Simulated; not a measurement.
**Two inputs for LaF₃**

Cell: a COD entry, its atoms then relaxed with PBE in this cell.

Space group P-3c1 (No. 165); a = 7.1900, c = 7.3670 Å, γ = 120.00°.

```csv
site,Wyckoff,site symmetry,x,y,z
La,6f,.2.,0.6576,0.0000,0.2500
F7,12g,1,0.3693,0.0591,0.0804
F19,4d,3..,0.3333,0.6667,0.1828
F23,2a,32.,0.0000,0.0000,0.2500
```

One atom of each set is listed.

Reference run. Level of theory: DFT, PBE, plane waves and PAW, scalar-relativistic, 420 eV cutoff, Γ-centred 3×3×3 k-points, Fermi–Dirac smearing 0.02 eV.

Problem. The input is changed as follows: `scf.occupations.method`: fermi_dirac → gaussian; `scf.occupations.width`: 0.02 → 0.01; `basis.ecutwfc`: not typed → 200 eV. What happens to V_zz (10²¹ V/m²) and η?

Solution. 

| site | V_zz reference | η reference | V_zz changed | η changed |
| --- | --- | --- | --- | --- |
| La | -3.86 | 0.85 | 4.23 | 0.71 |
| F7 | -2.20 | 0.45 | -1.29 | 0.36 |
| F19 | -3.62 | 0.00 | -2.55 | 0.00 |
| F23 | -2.63 | 0.00 | -1.83 | 0.00 |

The largest change of V_zz along a kept axis is on F19, from -3.62 to -2.55. In per cent, |V_zz| changes by -42 to -30 on F (all sites that start above 0.5, bar those whose gradient vanishes or changes sign or whose main axis turns by over 40°). On La the largest principal value lies along another axis in the second run, so the two V_zz can't be compared directly. At these positions, which the reference run relaxed to, the changed run has forces up to 0.6 eV/Å, so its atoms aren't at their own equilibrium. New warnings: cutoff below recommended. In the changed run the cutoff of 200 eV lies below the one recommended for these PAW files, so its values aren't converged ones.

On the reference run: Without spin–orbit coupling (the program notes it for La) the gradients can shift by some per cent, and by up to a factor of two, as the program warns.

Time and hardware: of two timed runs behind this (inputs of 24 atoms), the shorter needed 17 s of wall time and the longer 81 s, on one thread of Intel Xeon Platinum 8259CL (Skylake/Cascade Lake). Launch command: `dft run input.yaml --threads 1 --pin off --max-ram 3072MiB --backend cpu --events-out ev --progress --plain --runs-dir out`. The hosts were shared, and the program was a development build.
